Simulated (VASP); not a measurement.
A calculation with VASP 6.6.1 of Ga3Ni2 (native input, structure from a POSCAR):

INCAR

```
ALGO = Normal
EDIFF = 1E-6
ENCUT = 520
GGA = PS
ISIF = 2
ISMEAR = 0
ISPIN = 2
LASPH = True
LCHARG = False
LMAXMIX = 4
LORBIT = 11
LREAL = False
LWAVE = False
MAGMOM = 0 0 0 1 1
NBANDS = 42
NELM = 120
PREC = Accurate
SIGMA = 0.05
```

Contents of KPOINTS:

```
k-points
0
Gamma
  8 8 6
```

File POSCAR:

```
Ga3Ni2
1.0
    4.0500000000      0.0000000000      0.0000000000
   -2.0250000000      3.5074028853      0.0000000000
    0.0000000000      0.0000000000      4.8900000000
Ga Ni
3 2
Direct
    0.6666666667      0.3333333333      0.3750000000
    0.3333333333      0.6666666667      0.6250000000
    0.0000000000      0.0000000000      0.0000000000
    0.6666666667      0.3333333333      0.8620000000
    0.3333333333      0.6666666667      0.1380000000
```

Potentials or basis: VASP PAW PBE potentials, release 54 (Ga_d, Ni).

The run is started by

```console
$ cat potpaw_PBE.54/Ga_d/POTCAR potpaw_PBE.54/Ni/POTCAR > POTCAR
$ mpirun -np 1 vasp_std > vasp.out
```

Question: Write the same calculation in another form: ASE script, structure from a CIF.

Answer: As run:

Contents of run.py:

```python
from ase.calculators.vasp import Vasp
from ase.dft.bandgap import bandgap
from ase.io import read

atoms = read('Ga3Ni2.cif', primitive_cell=True, subtrans_included=False)
atoms.set_initial_magnetic_moments([0.0, 0.0, 0.0, 1.0, 1.0])
calc = Vasp(
    directory='calc',
    xc='pbesol',
    pp='PBE',
    setups='recommended',
    pp_version='54',
    prec='Accurate',
    encut=520,
    ediff=1e-06,
    ismear=0,
    sigma=0.05,
    lreal=False,
    lasph=True,
    nelm=100,
    algo='Fast',
    isif=2,
    lwave=False,
    lcharg=False,
    ispin=2,
    lorbit=11,
    lmaxmix=4,
    kpts=[8, 8, 6],
    gamma=True,
    nbands=42,
)
atoms.calc = calc

print('energy (eV):', atoms.get_potential_energy())
print('free energy (eV):', atoms.get_potential_energy(force_consistent=True))
print('forces (eV/A):')
print(atoms.get_forces())
print('stress (eV/A^3, Voigt):', atoms.get_stress())
print('Fermi level (eV):', calc.get_fermi_level())
print('moment (muB):', atoms.get_magnetic_moment())
print('site moments (muB):', atoms.get_magnetic_moments())
gap, top, bottom = bandgap(calc)
print('band gap (eV):', gap, 'from (spin, k, band)', top, 'to', bottom)
```

Ga3Ni2.cif

```cif
data_Ga3Ni2
_cell_length_a 4.05000000
_cell_length_b 4.05000000
_cell_length_c 4.89000000
_cell_angle_alpha 90.00000000
_cell_angle_beta 90.00000000
_cell_angle_gamma 120.00000000
_space_group_name_H-M_alt 'P-3m1'
_space_group_name_Hall '-P 3 2"'
_space_group_IT_number 164
loop_
_space_group_symop_operation_xyz
'x,y,z'
'-x,-y,-z'
'-y,x-y,z'
'y,-x+y,-z'
'-x+y,-x,z'
'x-y,x,-z'
'y,x,-z'
'-y,-x,z'
'x-y,-y,-z'
'-x+y,y,z'
'-x,-x+y,-z'
'x,x-y,z'
loop_
_atom_site_label
_atom_site_type_symbol
_atom_site_symmetry_multiplicity
_atom_site_Wyckoff_symbol
_atom_site_fract_x
_atom_site_fract_y
_atom_site_fract_z
_atom_site_occupancy
Ga1 Ga 2 d 0.6666666667 0.3333333333 0.3750000000 1
Ga2 Ga 1 a 0.0000000000 0.0000000000 0.0000000000 1
Ni1 Ni 2 d 0.6666666667 0.3333333333 0.8620000000 1
```

Potentials or basis: VASP PAW PBE potentials, release 54 (Ga_d, Ni).

Command:

```sh
$ python run.py
```

Both were run:

|  | native input, structure from a POSCAR | ASE script, structure from a CIF |
| --- | --- | --- |
| Pressure | -3.4 GPa | -3.6 GPa |
| Largest force | 0.809 eV/Å | 0.809 eV/Å |
| Band gap on the k mesh | none (metal or under the smearing width) | none (metal or under the smearing width) |
| Net moment | 0.00 μB per cell | 0.00 μB per cell |
| Valence electrons inside the program's atomic spheres | Ga 11.68, 11.73; Ni 9.44 | Ga 11.68, 11.73; Ni 9.44 |

Keys that steer only the numerical path or the files written may differ.

Caveat: the PAW data sets were made with another functional, which shifts forces and pressure a little.

Run times: of two timed runs behind this (PBEsol single point; inputs of 5 atoms), the shorter needed 2.6 min of wall time and the longer 3.2 min, on one MPI rank of AMD EPYC 9R45 (Zen 5). The hosts were shared, so the times are rough.
